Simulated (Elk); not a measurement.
CdSe (Cadmoselite):

```xyz
4
Lattice="4.3000 0.0000 0.0000 -2.1500 3.7239 0.0000 0.0000 0.0000 7.0200" Properties=species:S:1:pos:R:3 pbc="T T T"
Cd    2.1500    1.2413    3.5100
Cd    0.0000    2.4826    0.0000
Se    2.1500    1.2413    6.2127
Se    0.0000    2.4826    2.7027
```

Base run:

* Program: Elk 11.2.3 (patched build)
* Functional: PBEsol
* Potentials or basis: APW+lo
* rgkmax: 8
* k mesh: 7 × 7 × 4
* Occupations: fermi-dirac, width 0.05 eV
* Spin: no spin polarisation

Its results: band gap on the k mesh 0.57 eV, direct.

Task: The run is repeated on the same cell with these changes: functional from PBEsol to TB-mBJ. What comes out?

Result: Band gap on the k mesh 2.14 eV, direct.

Caveats: this is a model potential without an energy functional, so only levels have meaning (some runs).

Not every run made on this cell is shown here.

Wall times with 4 atoms in the input: PBEsol band structure, 87 s; TB-mBJ band structure, 7.4 min. They ran on 4 threads of Arm Neoverse V2. The times give a sense of scale, and aren't a controlled comparison. The hosts were shared with other jobs.
